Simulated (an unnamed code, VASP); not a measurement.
# TlCl in VASP and in the unnamed code

The input INCAR:

```
SYSTEM = TlCl
PREC     = Accurate       ! precision mode
ENCUT    = 520            ! plane-wave cutoff, eV
EDIFF    = 1E-6           ! SCF threshold, eV
ISMEAR   = -1             ! smearing method
SIGMA    = 0.05           ! smearing width, eV
LREAL    = .FALSE.        ! projectors in reciprocal space
LASPH    = .TRUE.         ! aspherical terms in the spheres
NELM     = 60             ! most SCF steps
ALGO     = Normal         ! electronic algorithm
ISIF     = 2              ! what is computed and relaxed
LWAVE    = .FALSE.        ! write WAVECAR
LCHARG   = .FALSE.        ! write CHGCAR
MAGMOM   = 0 0 0 0 0 0    ! initial moments
LORBIT   = 11             ! projections on sites
LSORBIT  = .TRUE.         ! spin-orbit coupling
GGA_COMPAT= .FALSE.      
METAGGA  = R2SCAN         ! meta-GGA
LMIXTAU  = .TRUE.       
NBANDS   = 32             ! bands
```

File KPOINTS:

```
Automatic mesh
0
G
  5 5 5
  0 0 0
```

POSCAR

```
TlCl
1.0
    3.8340000000      0.0000000000      0.0000000000
    0.0000000000      3.8340000000      0.0000000000
    0.0000000000      0.0000000000      3.8340000000
Tl Cl
1 1
Direct
    0.0000000000      0.0000000000      0.0000000000
    0.5000000000      0.5000000000      0.5000000000
```

File KPOINTS_OPT:

```
path GXMGRX,MR
15
line-mode
reciprocal
 0.0000000000  0.0000000000  0.0000000000  G
 0.0000000000  0.5000000000  0.0000000000  X

 0.0000000000  0.5000000000  0.0000000000  X
 0.5000000000  0.5000000000  0.0000000000  M

 0.5000000000  0.5000000000  0.0000000000  M
 0.0000000000  0.0000000000  0.0000000000  G

 0.0000000000  0.0000000000  0.0000000000  G
 0.5000000000  0.5000000000  0.5000000000  R

 0.5000000000  0.5000000000  0.5000000000  R
 0.0000000000  0.5000000000  0.0000000000  X

 0.5000000000  0.5000000000  0.0000000000  M
 0.5000000000  0.5000000000  0.5000000000  R
```

The input input.yaml:

```yaml
crystal:
  lattice:
    - [3.834, 0.0, 0.0]
    - [0.0, 3.834, 0.0]
    - [0.0, 0.0, 3.834]
  atoms:
    - { symbol: Tl, position: [0.0, 0.0, 0.0] }
    - { symbol: Cl, position: [0.5, 0.5, 0.5] }
hamiltonian:
  xc: r2scan
  pseudopotentials: { kind: paw_fr }
magnetization:
  noncollinear: true
  spin_orbit: true
kpoints:
  mp_grid: { grid: [5, 5, 5] }
  band_path:
    path:
      - [[0.0, 0.0, 0.0], [0.0, 0.5, 0.0], [0.5, 0.5, 0.0], [0.0, 0.0, 0.0], [0.5, 0.5, 0.5], [0.0, 0.5, 0.0]]
      - [[0.5, 0.5, 0.0], [0.5, 0.5, 0.5]]
    npoints: 14
scf:
  occupations: { method: fermi_dirac, width: 0.05 }
  n_extra_bands: 6
output:
  forces: true
  stress: true
  eigenvalues: true
  fatbands: true
```

Alike in both runs: task band structure; functional r2SCAN; k mesh 5 × 5 × 5; occupations fermi-dirac, width 0.05 eV; spin-orbit coupling, no magnetisation.

|  | VASP | unnamed code |
| --- | --- | --- |
| version | VASP 6.6.1 | unnamed code |
| potentials or method | VASP PAW PBE potentials, release 64 (Tl_d, Cl) | unnamed-code PAW |
| plane-wave cutoff (eV) | 520 | 500 |
| valence electrons in the cell | 20 | 20 |

The unnamed code gave:

```
gap on the k mesh at the Fermi level (eV) : 2.89
least direct gap on the mesh (eV)         : 3.11
gap along the band path (eV)              : 1.94
pressure (GPa)                            : -0.1
```

Question: What did VASP give for the same quantities?

Answer: gap on the k mesh at the Fermi level (eV): 3.02; least direct gap on the mesh (eV): 3.17; gap along the band path (eV): 2.08; pressure (GPa): -0.1.

With one functional, cell and mesh, what is left measures potentials, basis and numerics.

Caveats: the PAW data sets were made with another functional, which shifts forces and pressure a little (VASP); the PAW data sets come from PBE, with cores solved anew for the run's functional, which leaves a small shift of forces and pressure (unnamed code).

How long it took:

|  | VASP | unnamed code |
| --- | --- | --- |
| wall time | not given | 35 s |
| run on | 1 core | 2 threads |
| processor | Intel Xeon Platinum 8559C (Emerald Rapids) | Intel Xeon at 2.5 GHz (Skylake/Cascade Lake) |
| launch command | `mpirun -np 1 vasp_ncl > vasp.out` | `dft run input.yaml --threads 2 --pin off --max-ram 5632MiB --backend cpu --events-out ev --progress --plain --runs-dir out` |

Each run was timed once on a shared host, so it is rough. A run may also have computed things that aren't shown. The unnamed code was a development build. These times show the scale of the cost.
